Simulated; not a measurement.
YCuO2

```
Y Cu O
1.0
     1.76533    1.01921    5.67273
    -1.76533    1.01921    5.67273
     0.00000   -2.03843    5.67273
Y Cu O
1 1 2
Direct
  0.50000 0.50000 0.50000
  0.00000 0.00000 0.00000
  0.10644 0.10644 0.10644
  0.89356 0.89356 0.89356
```

Atom numbers follow the list: Y1, Cu2, O3, O4.

Structure from Materials Project entry mp-6972 (possibly hypothetical), not relaxed further.

All numbers are computed: DFT, PBEsol, all-electron LAPW, scalar-relativistic; DFT, PBEsol, PAW with the program's default frozen-core files, scalar-relativistic; DFT, PBEsol, all-electron PAW with datasets made for the crystal, scalar-relativistic.

For LAPW: a Γ-centred 10×10×10 k mesh, Fermi–Dirac smearing of 0.03 eV, basis error target 1 meV/atom, no spin polarisation. PAW takes a cutoff of 420 eV at this cell (files made with PBE, cores remade for this functional). The crystal-made all-electron datasets (AE datasets) take a cutoff of 520 eV at this cell. The runs share mesh, smearing and spin set-up. Values come from LAPW unless marked.

Spin–orbit coupling is left out, which moves gradients at and beside heavy atoms by some per cent and at worst by a factor of two.

```json
{
 "Löwdin charges (with 0.15 e of the cell spilling out of the atomic basis, so their sizes and signs hang on that basis)": "Y1 1.04, Cu2 0.63, O3 -0.76 e",
 "Volume per atom": "15.31 Å³"
}
```

Task: Give the computed value. Smallest direct gap on the path.

Result: 2.66 eV.

Task: Predict this quantity. Largest force.

Result: 0.007 eV/Å on O3.

Task: Bader charges (from the PAW run): what does the calculation give?

Result: Y1 +2.15, Cu2 +0.51, O3 -1.33 e.

Task: Give the computed value. Stress xx, yy, zz (compression positive).

Result: -1.85, -1.85, -2.95 GPa.

Task: Band gap: what does the calculation give?

Result: 2.60 eV, indirect from T (0.5, 0.5, 0.5) to L (0.5, 0, 0) (the direct gap is only 0.05 eV larger).

Task: Predict this quantity. Field gradients Vzz (crystal-made datasets).

Result: Y1 10.92 (η = 0.00), Cu2 -6.05 (η = 0.00), O3 4.75 (η = 0.00) in 10²¹ V/m².

Task: Give the computed value. Pressure at this cell.

Result: -2.21 GPa.

Run times: 3 timed runs behind this (inputs of 4 atoms) took 40 s to 3.6 min of wall time each, on one thread (processor not recorded). The program was a development build.
